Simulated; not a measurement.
Input and command of a plane-wave DFT calculation:

```yaml
crystal:
  lattice:
    - [5.1784842734, 0.0, 0.0]
    - [0.0, 3.65162466, 0.0]
    - [-1.1882176588, 0.0, 9.120816197]
  atoms:
    - { symbol: Zr, position: [0.28475845, 0.75, 0.65178673] }
    - { symbol: Zr, position: [0.71524155, 0.25, 0.34821327] }
    - { symbol: S, position: [0.87426438, 0.75, 0.17590559] }
    - { symbol: S, position: [0.12573562, 0.25, 0.82409441] }
    - { symbol: S, position: [0.23786358, 0.25, 0.44720625] }
    - { symbol: S, position: [0.76213642, 0.75, 0.55279375] }
    - { symbol: S, position: [0.52338434, 0.25, 0.82381262] }
    - { symbol: S, position: [0.47661566, 0.75, 0.17618738] }
basis:
  ecutwfc: 500
kpoints:
  mp_grid: { grid: [6, 8, 4] }
hamiltonian:
  xc: r2scan
scf:
  occupations: { method: gaussian, width: 0.02 }
output:
  forces: true
  stress: true
  eigenvalues: true
relax:
  adjacent_minimum: "off"
  f_tol: 0.005
  max_steps: 80
  cell: { stress_tol: 0.05 }
```

```bash
dft run input.yaml --threads 2 --pin off --max-ram 5120MiB --backend cpu --events-out ev --progress --plain --runs-dir out
```

Processor: Arm Neoverse V2, 2 threads, on a host shared with other jobs.

Problem. How long does it run, and how much memory does it take?

Solution. About 2.5 min on 2 threads of Arm Neoverse V2, with other jobs on the host, peak memory 1 GiB. It solves 38 bands at 70 k points (the mesh reduced by the symmetry that the task leaves, which can be less than the crystal's) with about 4437 plane waves (on the last cell), in 38 SCF iterations over 6 ionic steps.
